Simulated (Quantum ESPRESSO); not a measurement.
Something may be wrong with this Quantum ESPRESSO 7.5 calculation of NaTiO2.

File pw.in:

```
&CONTROL
  calculation = 'scf'
  prefix = 'pwscf'
  outdir = './tmp'
  pseudo_dir = './pseudo'
  tprnfor = .true.
  tstress = .true.
  disk_io = 'nowf'
/
&SYSTEM
  ibrav = 0
  nat = 4
  ntyp = 3
  ecutwfc = 45
  ecutrho = 360
  nbnd = 24
  occupations = 'fixed'
/
&ELECTRONS
  conv_thr = 8d-10
  electron_maxstep = 60
  mixing_beta = 0.5
/
ATOMIC_SPECIES
Ti    47.8670 ti_pbesol_v1.4.uspp.F.UPF
Na    22.9898 na_pbesol_v1.5.uspp.F.UPF
O     15.9990 o_pbesol_v1.2.uspp.F.UPF
CELL_PARAMETERS angstrom
   1.5065914500    0.8698309792    5.3990454898
  -1.5065914500    0.8698309792    5.3990454898
   0.0000000000   -1.7396619584    5.3990454898
ATOMIC_POSITIONS crystal
Ti     0.5000000000    0.5000000000    0.5000000000
Na     0.0000000000    0.0000000000    0.0000000000
O      0.2361963900    0.2361963900    0.2361963900
O      0.7638036100    0.7638036100    0.7638036100
K_POINTS automatic
8 8 8 0 0 0
```

Potentials or basis: GBRV 1.5 PBEsol.

The run is started by

```sh
$ OMP_NUM_THREADS=1 mpirun -n 2 pw.x -nk 2 -in pw.in > pw.out
```

pw.out:

```text
This program is part of the open-source Quantum ESPRESSO suite
     for quantum simulation of materials; please cite
         "P. Giannozzi et al., J. Phys.:Condens. Matter 21 395502 (2009);
         "P. Giannozzi et al., J. Phys.:Condens. Matter 29 465901 (2017);
         "P. Giannozzi et al., J. Chem. Phys. 152 154105 (2020);
     in publications or presentations arising from this work. More details at

     Message from routine setup:
     the system is metallic, specify occupations
     Message from routine setup:
[... 182 lines left out ...]

     negative rho (up, down):  1.354E-03 0.000E+00

     WARNING: integrated charge=    32.50000000, expected=    33.00000000

 %%%%%%%%%%%%%%%%%%%%%%%%%%%%%%%%%%%%%%%%%%%%%%%%%%%%%%%%%%%%%%%%%%%%%%%%%%%%%%
     Error in routine electrons (1):
     charge is wrong: smearing is needed
 %%%%%%%%%%%%%%%%%%%%%%%%%%%%%%%%%%%%%%%%%%%%%%%%%%%%%%%%%%%%%%%%%%%%%%%%%%%%%%

     stopping ...

"abort". This may have caused other processes in the application to be
```

Q: How did it end, and where is the flaw?

A: The program failed during the run. The input holds a flaw that was put in on purpose: fixed occupations where they may not fit (smearing = fixed; width = left out).

Timing: the Quantum ESPRESSO run behind this (4 atoms in its input, one SCF iteration) lasted 7.3 s of wall time on 2 MPI ranks of Arm Neoverse V2. The host was shared with other jobs.
